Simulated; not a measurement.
**Bands of LiAg**

```xyz
4
Lattice="-2.3281 2.3281 3.0266 2.3281 -2.3281 3.0266 2.3281 2.3281 -3.0266" Properties=species:S:1:pos:R:3 pbc="T T T"
Li    2.3281    0.0000    1.5133
Li    0.0000    0.0000    3.0266
Ag    0.0000    2.3281    1.5133
Ag    0.0000    0.0000    0.0000
```

Atoms are numbered in the order listed.

Structure from Materials Project entry mp-1018026 (possibly hypothetical), not relaxed further.

Computed with DFT, PBE, all-electron LAPW, scalar-relativistic.

Numerical set-up: a Γ-centred 10×10×10 k mesh, Fermi–Dirac smearing of 0.08 eV, basis error target 1 meV/atom, no spin polarisation.

Points in fractions of the reciprocal vectors of this cell: Γ (0, 0, 0), X (0, 0, 0.5), P (0.25, 0.25, 0.25), N (0, 0.5, 0), M (0.5, 0.5, -0.5), S (0.398, 0.602, -0.398), S0 (-0.398, 0.398, 0.398). The path joins them by straight lines in the order Γ–X–P–N–Γ–M–S–S0–Γ; legs that retrace an earlier one aren't tabulated. Energies are in eV from the Fermi level.

(1) Metal or insulator at this level of theory?

(2) Tabulate bands 19 to 25, counted from the lowest band of the run, along the path.

Answers

(1) No gap opens: metallic or semimetallic.

(2) 
| k (1/Å) | point | band 19 | band 20 | band 21 | band 22 | band 23 | band 24 | band 25 |
| --- | --- | --- | --- | --- | --- | --- | --- | --- |
| 0.00 | Γ | -4.14 | -3.67 | -3.54 | 4.69 | 4.96 | 4.99 | 4.99 |
| 0.24 |  | -4.09 | -3.70 | -3.52 | 3.26 | 3.30 | 4.42 | 4.98 |
| 0.48 |  | -3.94 | -3.85 | -3.43 | 1.75 | 1.76 | 1.91 | 4.89 |
| 0.72 |  | -3.73 | -3.69 | -3.12 | -0.33 | 0.65 | 0.65 | 4.85 |
| 0.95 | X | -3.57 | -3.57 | -2.10 | -2.10 | 0.23 | 0.23 | 4.88 |
| 1.08 |  | -3.55 | -3.55 | -2.08 | -2.08 | 0.15 | 0.15 | 5.09 |
| 1.21 |  | -3.51 | -3.51 | -2.03 | -2.03 | -0.04 | -0.04 | 5.66 |
| 1.34 |  | -3.47 | -3.47 | -1.98 | -1.98 | -0.22 | -0.22 | 6.48 |
| 1.47 | P | -3.45 | -3.45 | -1.95 | -1.95 | -0.29 | -0.29 | 7.13 |
| 1.64 |  | -3.48 | -3.48 | -2.42 | -1.74 | -0.31 | 0.48 | 6.64 |
| 1.81 |  | -3.59 | -3.53 | -2.66 | -2.11 | 0.68 | 1.49 | 6.16 |
| 1.98 |  | -3.72 | -3.59 | -2.72 | -2.45 | 2.03 | 2.63 | 5.23 |
| 2.15 | N | -3.79 | -3.63 | -2.73 | -2.58 | 3.08 | 3.69 | 4.12 |
| 2.36 |  | -3.76 | -3.69 | -3.62 | -1.09 | 3.25 | 3.66 | 4.29 |
| 2.57 |  | -4.14 | -3.63 | -3.60 | 0.83 | 3.71 | 3.79 | 4.79 |
| 2.79 |  | -4.16 | -3.65 | -3.55 | 3.00 | 4.21 | 4.37 | 5.41 |
| 3.00 | Γ | -4.14 | -3.67 | -3.54 | 4.69 | 4.96 | 4.99 | 4.99 |
| 3.26 |  | -4.29 | -3.61 | -3.60 | 3.28 | 3.28 | 4.38 | 4.76 |
| 3.52 |  | -4.15 | -3.78 | -3.49 | 1.52 | 1.52 | 2.98 | 4.44 |
| 3.78 |  | -3.89 | -3.89 | -3.01 | 0.24 | 0.24 | 0.50 | 4.22 |
| 4.04 | M | -3.73 | -3.73 | -1.62 | -1.62 | -0.27 | -0.27 | 4.15 |
| 4.11 |  | -3.72 | -3.71 | -1.64 | -1.62 | -0.31 | -0.24 | 4.15 |
| 4.17 |  | -3.71 | -3.66 | -1.71 | -1.60 | -0.41 | -0.14 | 4.16 |
| 4.24 |  | -3.70 | -3.60 | -1.85 | -1.56 | -0.50 | 0.02 | 4.17 |
| 4.31 | S | -3.68 | -3.54 | -2.07 | -1.49 | -0.54 | 0.23 | 4.19 |
| 4.64 |  | -3.71 | -3.56 | -2.69 | -2.14 | 1.47 | 1.49 | 4.36 |
| 4.97 |  | -3.79 | -3.63 | -2.73 | -2.58 | 3.08 | 3.69 | 4.12 |
| 5.29 |  | -3.71 | -3.56 | -2.69 | -2.14 | 1.47 | 1.49 | 4.36 |
| 5.62 | S0 | -3.68 | -3.54 | -2.07 | -1.49 | -0.54 | 0.23 | 4.19 |
| 5.89 |  | -3.60 | -3.51 | -3.24 | -0.77 | -0.05 | 1.46 | 4.35 |
| 6.16 |  | -3.80 | -3.73 | -3.55 | 0.77 | 1.19 | 3.13 | 4.69 |
| 6.43 |  | -4.07 | -3.68 | -3.54 | 2.88 | 2.96 | 4.81 | 5.26 |
| 6.70 | Γ | -4.14 | -3.67 | -3.54 | 4.69 | 4.96 | 4.99 | 4.99 |

The run behind this (4 atoms in its input) took 44 s (wall time) on one thread (processor not recorded). Launch command: `dft run input.yaml --threads 1 --pin off --max-ram 3072MiB --backend cpu --events-out ev --progress --plain --runs-dir out`. The program was a development build.
